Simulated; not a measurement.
# Debugging a calculation of NbP2

Someone meant to compute NbP2 with PBEsol, plane waves and PAW and wrote this input.

```yaml
crystal:
  lattice:
    - [2.3516635083, -0.8741289437, 0.0]
    - [2.3516635083, 0.8741289437, 0.0]
    - [-1.9485580222, 0.0, 3.5046830554]
  atoms:
    - { symbol: Nb, position: [0.84014981, 0.84014981, 0.79883344] }
    - { symbol: Nb, position: [0.15985019, 0.15985019, 0.20116656] }
    - { symbol: P, position: [0.59729157, 0.59729157, 0.90151873] }
    - { symbol: P, position: [0.40270843, 0.40270843, 0.09848127] }
    - { symbol: P, position: [0.13267672, 0.13267672, 0.52639047] }
    - { symbol: P, position: [0.86732328, 0.86732328, 0.47360953] }
basis:
  ecutwfc: 420
kpoints:
  mp_grid: { grid: [12, 12, 6] }
hamiltonian:
  xc: pbesol
scf:
  occupations: { method: gaussian, width: 0.1 }
  max_iter: 90
output:
  forces: true
  stress: true
  eigenvalues: true
```

Command:

```bash
dft run input.yaml --threads 1 --pin off --max-ram 2560MiB --backend cpu --events-out ev --progress --plain --runs-dir out
```

The program printed (HF is the Harris–Foulkes energy, dr2 the density residual in eV):

```text
Pseudopotential: Nb, paw, valence charge 13, recommended cutoff 420 eV (normal)
Pseudopotential: P, paw, valence charge 5, recommended cutoff 420 eV (normal)
Crystal: 6 atoms, lattice volume = 14.409 Å³
Basis set: ecut = 420 eV, 271 PW (Γ), exchange–correlation on 36×36×54 points (8 copies of the dense FFT grid, shifted against one another)
Bands: 29, of which v1, the nominal top of the filled ones, is band 23 counted from 1 (22 counted from 0)
Symmetry: 4 space group operations
Space group: C2/m (ITA 12), of the structure as read, at distance tolerance 2.4e-5 Å
k-points: 242 of 864
PAW frozen core: Nb, regenerated for the run's functional, and the local potential with it (the file was generated under x = pbe(κ = 0.804, μ = 0.2195), c = pbe(β = 0.0667))
PAW frozen core: P, regenerated for the run's functional, and the local potential with it (the file was generated under x = pbe(κ = 0.804, μ = 0.2195), c = pbe(β = 0.0667))
Initial density: superposition of atomic densities, corrected by the library's trained network
SCF iter   1: HF=-11904.171018 eV  Δρ=4.53e0  dr2=1.08e3
SCF iter   2: HF=-11465.283680 eV  Δρ=1.16e0  dr2=1.12e2
SCF iter   3: HF=-11412.936027 eV  Δρ=2.37e-1  dr2=6.21e0
SCF iter   4: HF=-11411.628620 eV  Δρ=1.18e-1  dr2=3.24e0
   ...
SCF iter   8: HF=-11410.855424 eV  Δρ=6.41e-4  dr2=3.84e-5
SCF iter   9: HF=-11410.855443 eV  Δρ=4.59e-5  dr2=1.07e-7
SCF iter  10: F=-11410.855445 eV  HF=-11410.855445 eV  Δρ=9.96e-6  dr2=1.44e-8
SCF 1 converged in 10 iterations: F = -11410.855445 eV  dr2 = 1.44e-8
  Residual-converged pass: ⟨swp⟩=1.2  max |occ|·‖R‖ = 5.2e-6 eV (tolerance 6.7e-6 eV) dr2=1.44e-8  dr2_onsite=1.26e-9  max |Δocc| = 7.2e-7
SCF converged after 10 iterations
Free energy (F): -11410.855445 eV
E sigma→0 (E₀):  -11410.852037 eV
Entropy (-TS):   -0.006815 eV (-1.136 meV/atom)
Fermi energy:    89.349871 eV
--- Forces (eV/Å), atoms counted from 1 ---
  atom   1  Nb   -28.89595104     0.00000000   -43.48372284
  atom   2  Nb    28.89595104    -0.00000000    43.48372284
  atom   3  P     61.28954371    -0.00000000   -59.62749060
  atom   4  P    -61.28954371     0.00000000    59.62749060
  atom   5  P      9.08633491     0.00000000   -20.41775704
  atom   6  P     -9.08633491    -0.00000000    20.41775704
--- Stress (GPa, compression-positive) ---
    10893.436112      -0.000000     349.559407
       -0.000000    9339.489011       0.000000
      349.559410       0.000000   10425.808289
  P = ⅓ Tr σ = 10219.5778 GPa (102195.778 kbar)
```

Problem. What is the cause?
A. A cutoff meant in rydberg typed as eV
B. No empty bands beside a smearing
C. Lattice vectors converted from bohr twice
D. A smearing that washes the moments out
E. Too few SCF iterations allowed

Solution. C. Every length is 0.529 of its true value, so the cell is crushed to 15 % of its volume. The cure is the vectors in angstrom.

Mended input, as a difference (which also takes the iteration limit of the reference run):

```diff
 crystal:
   lattice:
-    - [2.3516635083, -0.8741289437, 0.0]
-    - [2.3516635083, 0.8741289437, 0.0]
-    - [-1.9485580222, 0.0, 3.5046830554]
+    - [4.4440017392, -1.6518649596, 0.0]
+    - [4.4440017392, 1.6518649596, 0.0]
+    - [-3.6822424675, 0.0, 6.6228937678]
 scf:
-  max_iter: 90
```

Result of the mended run: no gap, a largest force of 0.319 eV/Å. The faulty run's energy lay 90.82 eV per atom higher.

The mended run took 36 s on 1 thread of Intel(R) Xeon(R) Processor @ 2.70GHz (shared host), peak memory 0.73 GiB.